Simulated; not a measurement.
# ZrPRu (Pnma): a series of runs, part 2 of 2

## Step 3: Band structure, LDA

Contents of input.yaml:

```yaml
crystal:
  lattice:
    - [6.45151209, 0.0, 0.0]
    - [0.0, 3.88284096, 0.0]
    - [0.0, 0.0, 7.31373868]
  atoms:
    - { symbol: Ru, position: [0.65089335, 0.75, 0.9390074] }
    - { symbol: Ru, position: [0.15089335, 0.75, 0.5609926] }
    - { symbol: Ru, position: [0.84910665, 0.25, 0.4390074] }
    - { symbol: Ru, position: [0.34910665, 0.25, 0.0609926] }
    - { symbol: Zr, position: [0.47895075, 0.25, 0.68170857] }
    - { symbol: Zr, position: [0.02104925, 0.75, 0.18170857] }
    - { symbol: Zr, position: [0.97895075, 0.25, 0.81829143] }
    - { symbol: Zr, position: [0.52104925, 0.75, 0.31829143] }
    - { symbol: P, position: [0.77597915, 0.75, 0.62061058] }
    - { symbol: P, position: [0.27597915, 0.75, 0.87938942] }
    - { symbol: P, position: [0.22402085, 0.25, 0.37938942] }
    - { symbol: P, position: [0.72402085, 0.25, 0.12061058] }
kpoints:
  mp_grid: { grid: [4, 7, 4] }
  band_path:
    path:
      - [0.0, 0.0, 0.0]
      - [0.0, -0.5, 0.0]
      - [-0.5, -0.5, 0.0]
      - [-0.5, 0.0, 0.0]
      - [0.0, 0.0, 0.0]
      - [0.0, 0.0, -0.5]
      - [0.0, -0.5, -0.5]
      - [-0.5, -0.5, -0.5]
    npoints: 6
scf:
  occupations: { method: fermi_dirac, width: 0.05 }
hamiltonian:
  xc: lda
  pseudopotentials: { kind: all_electron, lapw: { basis_error: 0.002 } }
output:
  forces: true
  stress: true
  eigenvalues: true
```

Potentials or basis: all-electron LAPW, scalar-relativistic.

Launch:

```console
> dft run input.yaml --threads 8 --pin off --max-ram 24576MiB --backend cpu --events-out ev --progress --plain --runs-dir out
```

Output:

```text
Warning: RAYON_NUM_THREADS=8 ignored (pool sized by the plan → 8); use --threads N
LAPW: plane waves up to 8.155 Å⁻¹, error target 2.0e-3 eV per atom; small_component_spin mean_spin; P in spheres of 1.057 Å, 13 of its electrons in bands, Dirac shells []; Zr in spheres of 1.342 Å, 28 of its electrons in bands, Dirac shells []; Ru in spheres of 1.342 Å, 26 of its electrons in bands, Dirac shells [] (how accurate: hamiltonian.pseudopotentials.lapw.basis_error, Limitations)
[... 76 lines left out ...]
  k-point 1: bands = ["-291.5235", "-291.5235", "-291.5235", "-291.5235", "-291.5230", "-291.5230", "-291.5230", "-291.5230", "-291.4991", "-291.4991", "-291.4991", "-291.4991", "-249.7693", "-249.7693", "-249.7693", "-249.7693", "-249.7602", "-249.7602", "-249.7602", "-249.7602", "-249.7594", "-249.7594", "-249.7594", "-249.7594", "-249.7272", "-249.7272", "-249.7272", "-249.7272", "-249.7046", "-249.7046", "-249.7046", "-249.7046", "-149.3456", "-149.3456", "-149.3456", "-149.3456", "-149.3380", "-149.3380", "-149.3380", "-149.3380", "-149.3240", "-149.3240", "-149.3240", "-149.3240", "-149.3184", "-149.3184", "-149.3184", "-149.3184", "-149.3137", "-149.3137", "-149.3137", "-149.3137", "-148.2933", "-148.2933", "-148.2933", "-148.2933", "-99.6539", "-99.6539", "-99.6539", "-99.6539", "-99.6529", "-99.6529", "-99.6529", "-99.6529", "-99.6473", "-99.6473", "-99.6473", "-99.6473", "-52.7343", "-52.7341", "-52.7095", "-52.7095", "-29.1194", "-29.1052", "-29.0794", "-29.0625", "-22.9262", "-22.9251", "-22.9202", "-22.9182", "-22.8716", "-22.8681", "-22.8552", "-22.8538", "-22.7511", "-22.7497", "-22.7394", "-22.7391", "-7.4680", "-7.4299", "-7.3338", "-7.3261", "-7.3015", "-7.2767", "-7.1877", "-7.1591", "-7.1306", "-7.0944", "-7.0799", "-7.0790", "7.1140", "7.8807", "8.4203", "8.4253", "13.4174", "13.6192", "13.6402", "13.7425", "14.0517", "14.1058", "14.3382", "14.4140", "14.5534", "15.0911", "15.5640", "15.8778", "16.0317", "16.1873", "16.5818", "16.6153", "16.9187", "17.2425", "17.3170", "17.6808", "17.7261", "17.8819", "18.0993", "18.2528", "18.2794", "18.5262", "18.6619", "18.8132", "19.4770", "19.6703", "20.0385", "20.0849", "20.3746", "20.6899", "20.9936", "21.4117", "21.4165", "21.4821", "22.0164", "22.1795", "22.3101", "22.4963", "22.5113", "23.0553", "23.1264", "23.3654", "23.4579", "23.5518", "23.7839", "24.2589", "24.7829", "25.0337", "25.1479", "25.3013", "25.9506", "25.9758", "26.7352"]
  k-point 2: bands = ["-291.5235", "-291.5235", "-291.5235", "-291.5235", "-291.5230", "-291.5230", "-291.5230", "-291.5230", "-291.4991", "-291.4991", "-291.4991", "-291.4991", "-249.7693", "-249.7693", "-249.7693", "-249.7693", "-249.7602", "-249.7602", "-249.7602", "-249.7602", "-249.7594", "-249.7594", "-249.7594", "-249.7594", "-249.7272", "-249.7272", "-249.7272", "-249.7272", "-249.7046", "-249.7046", "-249.7046", "-249.7046", "-149.3456", "-149.3456", "-149.3456", "-149.3456", "-149.3380", "-149.3380", "-149.3380", "-149.3380", "-149.3240", "-149.3240", "-149.3240", "-149.3240", "-149.3184", "-149.3184", "-149.3184", "-149.3184", "-149.3137", "-149.3137", "-149.3137", "-149.3137", "-148.2933", "-148.2933", "-148.2933", "-148.2933", "-99.6539", "-99.6539", "-99.6539", "-99.6539", "-99.6529", "-99.6529", "-99.6529", "-99.6529", "-99.6473", "-99.6473", "-99.6473", "-99.6473", "-52.7342", "-52.7342", "-52.7095", "-52.7095", "-29.1141", "-29.1141", "-29.0691", "-29.0691", "-22.9258", "-22.9258", "-22.9191", "-22.9191", "-22.8698", "-22.8698", "-22.8545", "-22.8545", "-22.7504", "-22.7504", "-22.7393", "-22.7393", "-7.4488", "-7.4488", "-7.3271", "-7.3271", "-7.2915", "-7.2915", "-7.1709", "-7.1709", "-7.1116", "-7.1116", "-7.0839", "-7.0839", "7.4768", "7.4768", "8.4296", "8.4296", "13.4830", "13.4830", "13.8575", "13.8575", "14.0489", "14.0489", "14.2013", "14.2013", "15.0214", "15.0214", "15.4935", "15.4935", "16.3696", "16.3696", "16.3913", "16.3913", "17.2180", "17.2180", "17.5339", "17.5339", "17.6832", "17.6832", "17.9022", "17.9022", "18.4528", "18.4528", "18.9206", "18.9206", "19.5595", "19.5595", "19.9908", "19.9908", "20.6321", "20.6321", "20.9692", "20.9692", "21.7736", "21.7736", "22.0779", "22.0779", "22.2184", "22.2184", "22.9817", "22.9817", "23.4494", "23.4494", "23.5885", "23.5885", "24.1223", "24.1223", "24.8837", "24.8837", "25.3400", "25.3400", "25.3758", "25.3758", "26.7325"]
  k-point 35: bands = ["-291.5235", "-291.5235", "-291.5235", "-291.5235", "-291.5230", "-291.5230", "-291.5230", "-291.5230", "-291.4991", "-291.4991", "-291.4991", "-291.4991", "-249.7693", "-249.7693", "-249.7693", "-249.7693", "-249.7602", "-249.7602", "-249.7602", "-249.7602", "-249.7594", "-249.7594", "-249.7594", "-249.7594", "-249.7272", "-249.7272", "-249.7272", "-249.7272", "-249.7046", "-249.7046", "-249.7046", "-249.7046", "-149.3456", "-149.3456", "-149.3456", "-149.3456", "-149.3380", "-149.3380", "-149.3380", "-149.3380", "-149.3240", "-149.3240", "-149.3240", "-149.3240", "-149.3184", "-149.3184", "-149.3184", "-149.3184", "-149.3137", "-149.3137", "-149.3137", "-149.3137", "-148.2933", "-148.2933", "-148.2933", "-148.2933", "-99.6539", "-99.6539", "-99.6539", "-99.6539", "-99.6529", "-99.6529", "-99.6529", "-99.6529", "-99.6473", "-99.6473", "-99.6473", "-99.6473", "-52.7243", "-52.7243", "-52.7188", "-52.7188", "-29.0911", "-29.0911", "-29.0831", "-29.0831", "-22.9238", "-22.9238", "-22.9234", "-22.9234", "-22.8819", "-22.8819", "-22.8810", "-22.8810", "-22.7356", "-22.7356", "-22.7351", "-22.7351", "-7.4053", "-7.4053", "-7.3991", "-7.3991", "-7.2768", "-7.2768", "-7.2665", "-7.2665", "-7.1354", "-7.1354", "-7.1005", "-7.1005", "8.2513", "8.2513", "8.3136", "8.3136", "13.4173", "13.4173", "13.5250", "13.5250", "14.6939", "14.6939", "14.7372", "14.7372", "15.1824", "15.1824", "15.2362", "15.2362", "16.5058", "16.5058", "16.5639", "16.5639", "17.0719", "17.0719", "17.3054", "17.3054", "17.5906", "17.5906", "17.8856", "17.8856", "18.1873", "18.1873", "18.4970", "18.4970", "19.3981", "19.3981", "19.4669", "19.4669", "20.8628", "20.8628", "21.0055", "21.0055", "21.9058", "21.9058", "22.0536", "22.0536", "23.0623", "23.0623", "23.1155", "23.1155", "23.6854", "23.6854", "23.7307", "23.7307", "24.3012", "24.3012", "24.4419", "24.4419", "25.7649", "25.7649", "25.8529", "25.8529", "27.1344"]
```

Wall time 38 s (8 threads of Intel Xeon 6975P-C (Granite Rapids), shared host); peak memory 2.7 GiB.

Results:

```
Free energy             : -921115.1474 eV
Pressure                : -8.2 GPa
Largest force           : 0.127 eV/Å
Band gap along the path : none (metal or under the smearing width)
```

Forces on the atoms (eV/Å):
```
Ru  -0.108  0.000  0.066
Ru  -0.108  0.000 -0.066
Ru   0.108  0.000  0.066
Ru   0.108  0.000 -0.066
Zr  -0.011  0.000  0.031
Zr   0.011  0.000  0.031
Zr  -0.011  0.000 -0.031
Zr   0.011  0.000 -0.031
P    0.066  0.000 -0.022
P    0.066  0.000  0.022
P   -0.066  0.000  0.022
P   -0.066  0.000 -0.022
```

Levels at the corners of the path, in eV from the Fermi level:
```tsv
point	band 130	band 131	band 132	band 133	band 134	band 135	band 136	band 137	band 138	band 139
Γ	-1.14	-0.84	-0.48	-0.17	0.03	0.13	0.70	1.17	1.23	1.42
X	-1.23	-1.17	-1.17	-0.79	-0.79	0.36	0.36	1.40	1.40	1.77
S	-1.35	-1.35	-1.35	-0.15	-0.15	-0.15	-0.15	1.77	1.77	1.77
Y	-1.19	-0.63	-0.63	-0.32	-0.32	0.45	0.45	1.14	1.14	1.28
Γ	-1.14	-0.84	-0.48	-0.17	0.03	0.13	0.70	1.17	1.23	1.42
Z	-1.10	-0.63	-0.63	0.01	0.01	0.44	0.44	1.08	1.08	1.42
U	-1.40	-1.30	-1.30	-0.76	-0.76	-0.31	-0.31	1.11	1.11	1.57
R	-1.30	-1.30	-1.30	-0.16	-0.16	-0.16	-0.16	1.41	1.41	1.41
```
